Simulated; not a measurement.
Input, command and steps of a relaxation.

```yaml
crystal:
  lattice:
    - [3.028626061, 0.0, 0.0]
    - [0.0, 3.028626061, 0.0]
    - [0.0, 0.0, 12.1145042442]
  atoms:
    - { symbol: Al, position: [0.0, 0.0, 0.0] }
    - { symbol: Ru, position: [0.5, 0.5, 0.125] }
    - { symbol: Ti, position: [0.0, 0.0, 0.25] }
    - { symbol: Ru, position: [0.5, 0.5, 0.375] }
    - { symbol: Ti, position: [0.0, 0.0, 0.5] }
    - { symbol: Ru, position: [0.5, 0.5, 0.625] }
    - { symbol: Ti, position: [0.0, 0.0, 0.75] }
    - { symbol: Ru, position: [0.5, 0.5, 0.875] }
basis:
  ecutwfc: 420
kpoints:
  mp_grid: { grid: [12, 12, 4] }
hamiltonian:
  xc: pbesol
scf:
  occupations: { method: gaussian, width: 0.1 }
output:
  forces: true
  stress: true
  eigenvalues: true
  populations: true
relax:
  adjacent_minimum: "off"
  f_tol: 0.01
  max_steps: 45
  cell: { stress_tol: 0.05 }
```

```bash
dft run input.yaml --threads 2 --pin off --max-ram 5120MiB --backend cpu --events-out ev --progress --plain --runs-dir out
```

Method: DFT PBEsol, scalar-relativistic, plane waves, PAW.

Of 8 frames 8 are shown, positions in Å and forces in eV/Å; the SCF threshold varies from step to step. Steps run on the plane waves of an earlier cell, with a Pulay correction in the pressure. The basis is chosen afresh for the last frame, the zero of the energies, and can be on the way; energy and pressure step there, also at an unchanged geometry.

```xyz
8
Lattice="3.0286 0.0000 0.0000 0.0000 3.0286 0.0000 0.0000 0.0000 12.1145" Properties=species:S:1:pos:R:3:forces:R:3 pbc="T T T" step=1 free_energy_over_end_meV_per_atom=10.18 pressure_GPa=0.31
Al    0.0000    0.0000    0.0000    0.0000    0.0000    0.0000
Ru    1.5143    1.5143    1.5143    0.0000    0.0000    0.2730
Ti    0.0000    0.0000    3.0286    0.0000    0.0000   -1.1380
Ru    1.5143    1.5143    4.5429    0.0000    0.0000    0.3310
Ti    0.0000    0.0000    6.0573    0.0000    0.0000    0.0000
Ru    1.5143    1.5143    7.5716    0.0000    0.0000   -0.3310
Ti    0.0000    0.0000    9.0859    0.0000    0.0000    1.1380
Ru    1.5143    1.5143   10.6002    0.0000    0.0000   -0.2730
8
Lattice="3.0443 0.0000 0.0000 0.0000 3.0443 0.0000 0.0000 0.0000 12.0163" Properties=species:S:1:pos:R:3:forces:R:3 pbc="T T T" step=2 free_energy_over_end_meV_per_atom=7.30 pressure_GPa=-0.13
Al    0.0000    0.0000    0.0000    0.0000    0.0000    0.0000
Ru    1.5221    1.5221    1.4633    0.0000    0.0000   -0.0150
Ti    0.0000    0.0000    2.8689    0.0000    0.0000    0.7920
Ru    1.5221    1.5221    4.4723    0.0000    0.0000    0.1650
Ti    0.0000    0.0000    6.0082    0.0000    0.0000    0.0000
Ru    1.5221    1.5221    7.5440    0.0000    0.0000   -0.1650
Ti    0.0000    0.0000    9.1475    0.0000    0.0000   -0.7920
Ru    1.5221    1.5221   10.5530    0.0000    0.0000    0.0150
8
Lattice="3.0366 0.0000 0.0000 0.0000 3.0366 0.0000 0.0000 0.0000 12.0728" Properties=species:S:1:pos:R:3:forces:R:3 pbc="T T T" step=3 free_energy_over_end_meV_per_atom=0.05 pressure_GPa=-0.22
Al    0.0000    0.0000    0.0000    0.0000    0.0000    0.0000
Ru    1.5183    1.5183    1.4950    0.0000    0.0000    0.0710
Ti    0.0000    0.0000    2.9469    0.0000    0.0000   -0.0350
Ru    1.5183    1.5183    4.5233    0.0000    0.0000    0.0090
Ti    0.0000    0.0000    6.0364    0.0000    0.0000    0.0000
Ru    1.5183    1.5183    7.5495    0.0000    0.0000   -0.0090
Ti    0.0000    0.0000    9.1259    0.0000    0.0000    0.0350
Ru    1.5183    1.5183   10.5778    0.0000    0.0000   -0.0710
8
Lattice="3.0367 0.0000 0.0000 0.0000 3.0367 0.0000 0.0000 0.0000 12.0625" Properties=species:S:1:pos:R:3:forces:R:3 pbc="T T T" step=4 free_energy_over_end_meV_per_atom=0.01 pressure_GPa=-0.03
Al    0.0000    0.0000    0.0000    0.0000    0.0000    0.0000
Ru    1.5184    1.5184    1.4968    0.0000    0.0000    0.0200
Ti    0.0000    0.0000    2.9446    0.0000    0.0000   -0.0150
Ru    1.5184    1.5184    4.5202    0.0000    0.0000    0.0030
Ti    0.0000    0.0000    6.0313    0.0000    0.0000    0.0000
Ru    1.5184    1.5184    7.5423    0.0000    0.0000   -0.0030
Ti    0.0000    0.0000    9.1180    0.0000    0.0000    0.0150
Ru    1.5184    1.5184   10.5657    0.0000    0.0000   -0.0200
8
Lattice="3.0355 0.0000 0.0000 0.0000 3.0355 0.0000 0.0000 0.0000 12.0689" Properties=species:S:1:pos:R:3:forces:R:3 pbc="T T T" step=5 free_energy_over_end_meV_per_atom=0.00 pressure_GPa=0.03
Al    0.0000    0.0000    0.0000    0.0000    0.0000    0.0000
Ru    1.5178    1.5178    1.4989    0.0000    0.0000   -0.0010
Ti    0.0000    0.0000    2.9456    0.0000    0.0000    0.0030
Ru    1.5178    1.5178    4.5228    0.0000    0.0000    0.0010
Ti    0.0000    0.0000    6.0344    0.0000    0.0000    0.0000
Ru    1.5178    1.5178    7.5461    0.0000    0.0000   -0.0010
Ti    0.0000    0.0000    9.1233    0.0000    0.0000   -0.0030
Ru    1.5178    1.5178   10.5700    0.0000    0.0000    0.0010
8
Lattice="3.0355 0.0000 0.0000 0.0000 3.0355 0.0000 0.0000 0.0000 12.0689" Properties=species:S:1:pos:R:3:forces:R:3 pbc="T T T" step=6 free_energy_over_end_meV_per_atom=0.00 pressure_GPa=0.03
Al    0.0000    0.0000    0.0000    0.0000    0.0000    0.0000
Ru    1.5178    1.5178    1.4989    0.0000    0.0000   -0.0010
Ti    0.0000    0.0000    2.9456    0.0000    0.0000    0.0030
Ru    1.5178    1.5178    4.5228    0.0000    0.0000    0.0010
Ti    0.0000    0.0000    6.0344    0.0000    0.0000    0.0000
Ru    1.5178    1.5178    7.5461    0.0000    0.0000   -0.0010
Ti    0.0000    0.0000    9.1233    0.0000    0.0000   -0.0030
Ru    1.5178    1.5178   10.5700    0.0000    0.0000    0.0010
8
Lattice="3.0358 0.0000 0.0000 0.0000 3.0358 0.0000 0.0000 0.0000 12.0681" Properties=species:S:1:pos:R:3:forces:R:3 pbc="T T T" step=7 free_energy_over_end_meV_per_atom=0.00 pressure_GPa=0.00
Al    0.0000    0.0000    0.0000    0.0000    0.0000    0.0000
Ru    1.5179    1.5179    1.4988    0.0000    0.0000    0.0000
Ti    0.0000    0.0000    2.9456    0.0000    0.0000    0.0000
Ru    1.5179    1.5179    4.5226    0.0000    0.0000    0.0000
Ti    0.0000    0.0000    6.0340    0.0000    0.0000    0.0000
Ru    1.5179    1.5179    7.5455    0.0000    0.0000    0.0000
Ti    0.0000    0.0000    9.1225    0.0000    0.0000    0.0000
Ru    1.5179    1.5179   10.5693    0.0000    0.0000    0.0000
8
Lattice="3.0358 0.0000 0.0000 0.0000 3.0358 0.0000 0.0000 0.0000 12.0681" Properties=species:S:1:pos:R:3:forces:R:3 pbc="T T T" step=8 free_energy_over_end_meV_per_atom=0.00 pressure_GPa=0.00
Al    0.0000    0.0000    0.0000    0.0000    0.0000    0.0000
Ru    1.5179    1.5179    1.4988    0.0000    0.0000    0.0000
Ti    0.0000    0.0000    2.9456    0.0000    0.0000    0.0000
Ru    1.5179    1.5179    4.5226    0.0000    0.0000    0.0000
Ti    0.0000    0.0000    6.0340    0.0000    0.0000    0.0000
Ru    1.5179    1.5179    7.5455    0.0000    0.0000    0.0000
Ti    0.0000    0.0000    9.1225    0.0000    0.0000    0.0000
Ru    1.5179    1.5179   10.5693    0.0000    0.0000    0.0000
```

It took 2.8 min on 2 threads of Arm Neoverse V1, on a shared host, peak memory 0.72 GiB.